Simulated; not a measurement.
The system is PRu.

```
CELL_PARAMETERS angstrom
5.53339 0.00000 0.00000
0.00000 3.18493 0.00000
0.00000 0.00000 6.13126
ATOMIC_POSITIONS crystal
Ru 0.01394 0.75000 0.20712
Ru 0.98606 0.25000 0.79288
Ru 0.51394 0.75000 0.29288
Ru 0.48606 0.25000 0.70712
P 0.81029 0.75000 0.56586
P 0.18971 0.25000 0.43414
P 0.31029 0.75000 0.93414
P 0.68971 0.25000 0.06586
```

The cell is a database's computed one.

| Quantity | Value |
| --- | --- |
| Program | unnamed code |
| Task | relaxation of cell and atoms |
| Functional | revPBE |
| Dispersion | D3(BJ) |
| Potentials or basis | built-in PAW |
| Cutoff | 420 eV (not typed: the program's choice for these potentials) |
| k mesh | 5 × 8 × 5 |
| Occupations | fermi-dirac, width 0.05 eV |
| Spin | no spin polarisation |

At the start: volume 13.51 Å³/atom.

**Question.** Where does the relaxation end?

**Answer.** It ends after 8 steps and the volume is 12.87 Å³/atom (-4.7 %); space group Pnma (No. 62, to 0.05 Å).

The path:
```
step  energy change (eV)  largest force (eV/Å)  volume (Å³)
   1              0.0000                0.2223       108.05
   2             -0.1612                0.2998       102.65
   3             -0.1824                0.2232       102.92
   4             -0.1895                0.1399       103.09
   5             -0.1982                0.0764       103.06
   6             -0.2001                0.0313       102.92
   7             -0.2002                0.0022       102.93
   8             -0.1980                0.0019       102.93
```

Final structure:
```
CELL_PARAMETERS angstrom
5.46721 0.00000 0.00000
0.00000 3.06669 0.00000
0.00000 0.00000 6.13887
ATOMIC_POSITIONS crystal
Ru 0.00069 0.75000 0.20418
Ru 0.99931 0.25000 0.79582
Ru 0.50069 0.75000 0.29582
Ru 0.49931 0.25000 0.70418
P 0.81134 0.75000 0.56109
P 0.18866 0.25000 0.43891
P 0.31134 0.75000 0.93891
P 0.68866 0.25000 0.06109
```

Caveat: the plane-wave basis is chosen anew once the cell has moved, so the energies of steps on either side of that aren't comparable; the PAW data sets come from PBE, with cores solved anew for the run's functional, which leaves a small shift of forces and pressure.

The revPBE+D3(BJ) cell relaxation behind this (8 atoms in its input) took 20 s of wall time on 4 threads of Intel Xeon 6975P-C (Granite Rapids), with a peak memory of 0.59 GiB. Launch command: `dft run input.yaml --threads 4 --pin off --max-ram 11264MiB --backend cpu --events-out ev --progress --plain --runs-dir out`. The host was shared with other jobs. The program was a development build.
